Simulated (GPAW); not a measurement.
# CuI (Marshite) (F-43m) in GPAW: further runs, part 2 of 2

GPAW 26.7.0.

## Step 4: Relaxation of cell and atoms, PBE

Contents of run.py:

```python
from ase import Atoms
from ase.filters import FrechetCellFilter
from ase.io import write
from ase.optimize import BFGS
from gpaw import GPAW, PW

atoms = Atoms(['I', 'Cu'],
              cell=[[0.0, 3.0315, 3.0315],
                    [3.0315, 0.0, 3.0315],
                    [3.0315, 3.0315, 0.0]],
              scaled_positions=[[0.0, 0.0, 0.0],
                                [0.75, 0.75, 0.75]],
              pbc=True)

calc = GPAW(mode=PW(600),
            xc='PBE',
            kpts={'size': (8, 8, 8), 'gamma': True},
            occupations={'name': 'fermi-dirac', 'width': 0.05},
            nbands=19,
            convergence={'density': 1e-05, 'forces': 0.0001},
            maxiter=150,
            txt='gpaw.txt')
atoms.calc = calc
opt = BFGS(FrechetCellFilter(atoms), trajectory='relax.traj', logfile='-')
done = opt.run(fmax=0.05, steps=40)
calc.write('gs.gpw')
write('result.traj', atoms)
print('Converged:', done)
print('Cell:', atoms.cell.cellpar().round(4))
print('Volume:', round(atoms.get_volume(), 4))
print(atoms.get_scaled_positions().round(5))
```

Potentials or basis: GPAW PAW data sets (gpaw-data 1.2.1), pw.

Run with:

```sh
$ OMP_NUM_THREADS=1 python run.py
```

gpaw.txt:

```text
__  _  _
 | _ |_)|_||  |
 |__||  | ||/\| - 26.7.0

Input parameters:
  mode=PW(ecut=600.0),
  convergence={'density': 1e-05, 'forces': 0.0001},
  kpts=MonkhorstPack(size=(8, 8, 8), gamma=True),
  maxiter=150,
  nbands=19,
  occupations=Occupations(name='fermi-dirac', width=0.05),
  xc=XC(name='PBE')

Diagonalizing LCAO Hamiltonian
Converting LCAO to pw mode

                     Cu

       I

Atoms  # Å, Bohr magnetons
|   | symbol |        x |        y |        z |    initial magnetic moments |
|---|--------|----------|----------|----------|-----------------------------|
| 0 |      I | 0.000000 | 0.000000 | 0.000000 | ( 0.0000,  0.0000,  0.0000) |
| 1 |     Cu | 4.547250 | 4.547250 | 4.547250 | ( 0.0000,  0.0000,  0.0000) |

Unit cell  # Å
| periodic |        x |        y |        z |  lengths |    angles |
|----------|----------|----------|----------|----------|-----------|
|      yes | 0.000000 | 3.031500 | 3.031500 | 4.287188 | 60.000000 |
|      yes | 3.031500 | 0.000000 | 3.031500 | 4.287188 | 60.000000 |
|      yes | 3.031500 | 3.031500 | 0.000000 | 4.287188 | 60.000000 |

Number of symmetries: 24
Symmetry operations  # r_c * U_cc + t_c -> r_c
|    | kind |            matrix            |
|----|------|------------------------------|
|  0 |  E   |  1, 0, 0,  0, 1, 0,  0, 0, 1 |
|  1 |  σ   |  1, 0, 0,  0, 0, 1,  0, 1, 0 |
|  2 |  σ   |  1, 0,-1,  0, 1,-1,  0, 0,-1 |
|  3 |  C3  |  1, 0,-1,  0, 0,-1,  0, 1,-1 |
|  4 |  C3  |  1,-1, 0,  0,-1, 1,  0,-1, 0 |
|  5 |  σ   |  1,-1, 0,  0,-1, 0,  0,-1, 1 |
|  6 |  σ   |  0, 1, 0,  1, 0, 0,  0, 0, 1 |
|  7 |  C3  |  0, 1, 0,  0, 0, 1,  1, 0, 0 |
|  8 |  C2  |  0, 1,-1,  1, 0,-1,  0, 0,-1 |
[... 210 lines left out ...]
Stress tensor  # eV/Ang^3
|         x |         y |         z |
|-----------|-----------|-----------|
| -0.005581 | -0.000000 |  0.000000 |
| -0.000000 | -0.005581 |  0.000000 |
|  0.000000 |  0.000000 | -0.005581 |

Forces  # eV/Ang
|        x |        y |        z |
|----------|----------|----------|
| -0.00000 |  0.00000 | -0.00000 |  # I    0
|  0.00000 | -0.00000 |  0.00000 |  # Cu   1

Interpolating wave functions to new cell

                     Cu

       I

Atoms  # Å, Bohr magnetons
|   | symbol |         x |        y |         z |    initial magnetic moments |
|---|--------|-----------|----------|-----------|-----------------------------|
| 0 |      I | -0.000000 | 0.000000 | -0.000000 | ( 0.0000,  0.0000,  0.0000) |
| 1 |     Cu |  4.552303 | 4.552303 |  4.552303 | ( 0.0000,  0.0000,  0.0000) |

Unit cell  # Å
| periodic |         x |         y |         z |  lengths |    angles |
|----------|-----------|-----------|-----------|----------|-----------|
|      yes | -0.000000 |  3.034869 |  3.034869 | 4.291952 | 60.000000 |
|      yes |  3.034869 | -0.000000 |  3.034869 | 4.291952 | 60.000000 |
|      yes |  3.034869 |  3.034869 | -0.000000 | 4.291952 | 60.000000 |

Number of symmetries: 24
Symmetry operations  # r_c * U_cc + t_c -> r_c
|    | kind |            matrix            |
|----|------|------------------------------|
|  0 |  E   |  1, 0, 0,  0, 1, 0,  0, 0, 1 |
|  1 |  σ   |  1, 0, 0,  0, 0, 1,  0, 1, 0 |
|  2 |  σ   |  1, 0,-1,  0, 1,-1,  0, 0,-1 |
|  3 |  C3  |  1, 0,-1,  0, 0,-1,  0, 1,-1 |
|  4 |  C3  |  1,-1, 0,  0,-1, 1,  0,-1, 0 |
|  5 |  σ   |  1,-1, 0,  0,-1, 0,  0,-1, 1 |
|  6 |  σ   |  0, 1, 0,  1, 0, 0,  0, 0, 1 |
|  7 |  C3  |  0, 1, 0,  0, 0, 1,  1, 0, 0 |
|  8 |  C2  |  0, 1,-1,  1, 0,-1,  0, 0,-1 |
[... 209 lines left out ...]
Stress tensor  # eV/Ang^3
|         x |         y |         z |
|-----------|-----------|-----------|
| -0.004691 | -0.000000 |  0.000000 |
| -0.000000 | -0.004691 | -0.000000 |
|  0.000000 | -0.000000 | -0.004691 |

Forces  # eV/Ang
|        x |        y |        z |
|----------|----------|----------|
|  0.00000 |  0.00000 | -0.00000 |  # I    0
| -0.00000 | -0.00000 |  0.00000 |  # Cu   1

Interpolating wave functions to new cell

                     Cu

       I

Atoms  # Å, Bohr magnetons
|   | symbol |        x |        y |         z |    initial magnetic moments |
|---|--------|----------|----------|-----------|-----------------------------|
| 0 |      I | 0.000000 | 0.000000 | -0.000000 | ( 0.0000,  0.0000,  0.0000) |
| 1 |     Cu | 4.579603 | 4.579603 |  4.579603 | ( 0.0000,  0.0000,  0.0000) |

Unit cell  # Å
| periodic |        x |        y |        z |  lengths |    angles |
|----------|----------|----------|----------|----------|-----------|
|      yes | 0.000000 | 3.053068 | 3.053068 | 4.317691 | 60.000000 |
|      yes | 3.053068 | 0.000000 | 3.053068 | 4.317691 | 60.000000 |
|      yes | 3.053068 | 3.053068 | 0.000000 | 4.317691 | 60.000000 |

Number of symmetries: 24
Symmetry operations  # r_c * U_cc + t_c -> r_c
|    | kind |            matrix            |
|----|------|------------------------------|
|  0 |  E   |  1, 0, 0,  0, 1, 0,  0, 0, 1 |
|  1 |  σ   |  1, 0, 0,  0, 0, 1,  0, 1, 0 |
|  2 |  σ   |  1, 0,-1,  0, 1,-1,  0, 0,-1 |
|  3 |  C3  |  1, 0,-1,  0, 0,-1,  0, 1,-1 |
|  4 |  C3  |  1,-1, 0,  0,-1, 1,  0,-1, 0 |
|  5 |  σ   |  1,-1, 0,  0,-1, 0,  0,-1, 1 |
|  6 |  σ   |  0, 1, 0,  1, 0, 0,  0, 0, 1 |
|  7 |  C3  |  0, 1, 0,  0, 0, 1,  1, 0, 0 |
|  8 |  C2  |  0, 1,-1,  1, 0,-1,  0, 0,-1 |
[... 210 lines left out ...]
Stress tensor  # eV/Ang^3
|         x |         y |         z |
|-----------|-----------|-----------|
| -0.000143 | -0.000000 | -0.000000 |
| -0.000000 | -0.000143 | -0.000000 |
| -0.000000 | -0.000000 | -0.000143 |

Forces  # eV/Ang
|       x |       y |        z |
|---------|---------|----------|
| 0.00000 | 0.00000 |  0.00000 |  # I    0
| 0.00000 | 0.00000 | -0.00000 |  # Cu   1

# Writing to gs.gpw (mode='')
```

stdout:

```text
Step          Energy          fmax
BFGS:    0       -5.452074        0.155481
BFGS:    1       -5.453093        0.131125
BFGS:    2       -5.455886        0.004080
Converged: True
Cell: [ 4.3177  4.3177  4.3177 60.     60.     60.    ]
Volume: 56.9167
[[0.   0.   0.  ]
 [0.75 0.75 0.75]]
```

What came out:

```
Free energy                            : -5.4559 eV
Relaxed volume                         : 28.46 Å³/atom
Relaxed cell                           : a = 4.318 Å, b = 4.318 Å, c = 4.318 Å, α = 60.00°, β = 60.00°, γ = 60.00°
Space group after relaxing (to 0.05 Å) : F-43m (No. 216)
Energy gained by relaxing              : 1.9 meV/atom
Ionic steps                            : 3
Pressure after relaxing                : 0.0 GPa
Band gap on the k mesh                 : 1.08 eV, direct
```

The path:
| step | energy change (eV) | largest force (eV/Å) | pressure (GPa) | volume (Å³) |
| --- | --- | --- | --- | --- |
| 1 | 0.0000 | 0.0000 | 0.89 | 55.72 |
| 2 | -0.0010 | 0.0000 | 0.75 | 55.90 |
| 3 | -0.0038 | 0.0000 | 0.02 | 56.92 |

Final structure:
```
I Cu
1.0
     0.00000    3.05307    3.05307
     3.05307    0.00000    3.05307
     3.05307    3.05307    0.00000
I Cu
1 1
Direct
  0.00000 0.00000 0.00000
  0.75000 0.75000 0.75000
```

Caveat: with this Cu data set, volumes or pressures lay over 1.5 % or 2 GPa off other programs in two to four cells of ten; the real-space grid changes only in steps as the cell moves; spin-orbit coupling is left out, which moves the levels of the heavy elements. PBE usually gives volumes a little too large and moduli too small.

## Step 5: The runs side by side

```tsv
task	level	potentials or basis	U	cell	k mesh	cutoff (eV)	smearing	maxiter	data set	optimizer	fmax	max steps	gap on the mesh (eV)	pressure (GPa)
single point	PBE+U	JTH PAW 2.0, PBE, pw	Cu d U = 2 eV	as given	6 × 6 × 6	500	fermi-dirac 0.05 eV	80	Cu jth, I jth	-	-	-	1.45	-0.3
single point	PBE	GPAW PAW data sets (gpaw-data 1.2.1), pw	-	as given	8 × 8 × 8	600	gaussian 0.011 eV	150	-	-	-	-	1.14	0.9
relaxation of cell and atoms	PBE	GPAW PAW data sets (gpaw-data 1.2.1), pw	-	relaxed	8 × 8 × 8	600	fermi-dirac 0.05 eV	150	-	BFGS	0.05 eV/Å	40	1.08	0.0
```

Alike in all rows: no spin polarisation.

Caveats: spin-orbit coupling is left out, which moves the levels of the heavy elements; with this Cu data set, volumes or pressures lay over 1.5 % or 2 GPa off other programs in two to four cells of ten (some runs); the cutoff is short for stress and forces, so pressures can be off by a GPa or more (some runs); the program truncates these outside data sets (some runs); the real-space grid changes only in steps as the cell moves (some runs).

Absolute energies hang on the potentials; compare differences alone.
